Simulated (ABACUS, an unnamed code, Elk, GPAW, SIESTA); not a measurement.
The bulk modulus of BAs

**What was measured.** The bulk modulus of BAs (F-43m) is reported as 148 GPa (arxiv:1911.11281, doi:10.1063/1.5116025). The runs below try to reproduce it.

Symmetry: F-43m, No. 216, cubic system. Conventional cell: a = 4.777 Å, b = 4.777 Å, c = 4.777 Å, α = 90.00°, β = 90.00°, γ = 90.00°. Around As (site symmetry -43m) lie 4 B at 2.07 Å. Around B (site symmetry -43m) lie 4 As at 2.07 Å.

| rung | level | program and potentials | cutoff (eV) | k mesh | smearing | core time | chip | bulk modulus (GPa) | miss | notes |
| --- | --- | --- | --- | --- | --- | --- | --- | --- | --- | --- |
| GGA + dispersion | PBEsol+D3(BJ) | GPAW, PAW data sets generated for this functional | 800 | 8 × 8 × 8 | fermi-dirac 0.05 | - | Intel Xeon Platinum 8559C Emerald Rapids | 147.8 | -0.1 % | - |
| non-local van der Waals functional | vdW-DF-cx | GPAW, GPAW PAW data sets (gpaw-data 1.2.1) | 800 | 8 × 8 × 8 | fermi-dirac 0.05 | - | Intel Xeon Platinum 8488C Sapphire Rapids | 135.8 | -8.2 % | potentials made for PBE |
| GGA + dispersion | PBE+D3(zero damping) | GPAW, GPAW PAW data sets (gpaw-data 1.2.1) | 800 | 8 × 8 × 8 | fermi-dirac 0.05 | - | Intel Xeon Platinum 8488C Sapphire Rapids | 135.2 | -8.6 % | - |
| GGA | RPBE | GPAW, the program's PAW data sets (release 1.2.1) made for this functional | 800 | 8 × 8 × 8 | fermi-dirac 0.05 | - | Arm Neoverse V1 | 125.5 | -15.2 % | - |
| GGA | PBEsol | ABACUS, PseudoDojo NC SR 0.4.1 PBEsol standard, plane waves | 1143 | 8 × 8 × 8 | fermi-dirac 0.05 | - | Intel Xeon Platinum 8375C Ice Lake | 140.2 | -5.3 % | fit through 4 volumes |
| GGA + dispersion | PBE+D3(BJ) | GPAW, GPAW PAW data sets (gpaw-data 1.2.1) | 800 | 8 × 8 × 8 | fermi-dirac 0.05 | - | Arm Neoverse V1 | 140.1 | -5.3 % | - |
| GGA | PBEsol | unnamed code, all-electron LAPW, scalar-relativistic | - | 10 × 10 × 10 | fermi-dirac 0.05 | 1.7 min | Arm Neoverse V1 | 140.3 | -5.2 % | - |
| GGA | PBE | GPAW, GPAW PAW data sets (gpaw-data 1.2.1) | 800 | 10 × 10 × 10 | fermi-dirac 0.05 | - | Arm Neoverse V1 | 132.3 | -10.6 % | - |
| GGA | PBEsol | ABACUS, PseudoDojo NC SR 0.4.1 PBEsol standard, plane waves | 1143 | 10 × 10 × 10 | fermi-dirac 0.05 | - | Intel Xeon 6975P-C Granite Rapids | 140.2 | -5.3 % | - |
| GGA + dispersion | PBEsol+D3(BJ) | SIESTA, files PseudoDojo sr-pbesol-0.4.1-standard, DZP (energy shift 0.003 Ry; two zetas on semicore shells) | - | 10 × 10 × 10 | fermi-dirac 0.05 | - | AMD EPYC 9R45 Zen 5 | 135.0 | -8.8 % | atomic basis |
| GGA | PBEsol | SIESTA, files PseudoDojo sr-pbesol-0.4.1-standard, DZP (energy shift 0.003 Ry; two zetas on semicore shells) | - | 10 × 10 × 10 | fermi-dirac 0.05 | - | Arm Neoverse V2 | 127.7 | -13.7 % | atomic basis |
| LDA | LDA | Elk, all-electron APW+lo, large basis | - | 10 × 10 × 10 | fermi-dirac 0.05 | - | Intel Xeon Platinum 8488C Sapphire Rapids | 147.1 | -0.6 % | - |
| GGA | PBEsol | Elk, all-electron APW+lo, large basis | - | 10 × 10 × 10 | fermi-dirac 0.05 | - | Intel Xeon Skylake/Cascade Lake | 140.4 | -5.1 % | - |

Times are single runs on shared hosts, so they are rough; meshes, cutoffs and the tasks' sizes weigh on the time. Task: equation of state. All rows: no spin polarisation. Smearing widths are in eV. The cell comes from a database and isn't always the measured one. Meshes differ between rows, which moves values too. Meshes are those of the run's cell of 2 atoms unless a note names another. Misses use the values as printed. Runs on faulty files, with rough fits or with known faults for this quantity aren't shown. No row holds spin-orbit coupling.

By rung: LDA 147.1; GGA + dispersion 135.2 to 147.8; GGA 125.5 to 140.4; non-local van der Waals functional 135.8; GGA + dispersion in atomic bases 135.0; GGA in atomic bases 127.7 (GPa). Measured: 148 GPa (arxiv:1911.11281, doi:10.1063/1.5116025). Closest, coarse meshes and atomic bases left aside, is PBEsol+D3(BJ) with GPAW, PAW data sets generated for this functional (-0.1 %), and PBE misses by -10.6 % on plain settings. The runs are for a static lattice, while measurements hold temperature and zero-point motion.
